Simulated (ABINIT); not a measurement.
Here is an ABINIT 10.8.3 (patched build) calculation.

Contents of run.abi:

```
# Pseudopotentials
pp_dirpath "./"
pseudos "Ta.upf, Ru.upf"

# Structure
acell 3.053 3.053 3.389 Angstrom
rprim
     1.0000000000     0.0000000000     0.0000000000
     0.0000000000     1.0000000000     0.0000000000
     0.0000000000     0.0000000000     1.0000000000
ntypat 2
znucl 73 44
natom 2
typat 1 2
chkprim 0
chksymtnons 0
tolsym 1.0e-6
xred
            1/2            1/2            1/2
            0.0            0.0            0.0

# Plane-wave basis
ecut 42.0
ecutsm 0.5

# k points
kptopt 1
ngkpt 7 7 6
nshiftk 1
shiftk 0.0 0.0 0.0

# Exchange and correlation
ixc -116133

# Bands and occupations
nband 19
occopt 3
tsmear 0.05 eV

# SCF cycle
nstep 80
tolvrs 1.0e-12

# Output
iomode 3
prteig 0
prtebands 0
prtwf 0
prtden 0

# Relaxation
ionmov 2
optcell 2
ntime 50
tolmxf 2.0e-5
dilatmx 1.08
```

Potentials or basis: PseudoDojo NC SR PBEsol v0.4.1 standard.

Launch:

```bash
$ mpirun --bind-to none -np 4 abinit run.abi > log 2>&1
```

(1) What does it give for the relaxed cell?

(2) What does it give for the relaxed volume?

(3) Predict the band gap on the k mesh.

(4) Estimate the space group after relaxing (to 0.05 Å).

Results:

(1) a = 3.041 Å, b = 3.041 Å, c = 3.344 Å, α = 90.00°, β = 90.00°, γ = 90.00°.

(2) 15.46 Å³/atom.

(3) none (metal or under the smearing width).

(4) P4/mmm (No. 123).

The PBEsol cell relaxation behind this (2 atoms in its input) took 1.7 min (wall time) on 4 MPI ranks of Intel Xeon 6975P-C (Granite Rapids). The host was shared with other jobs.
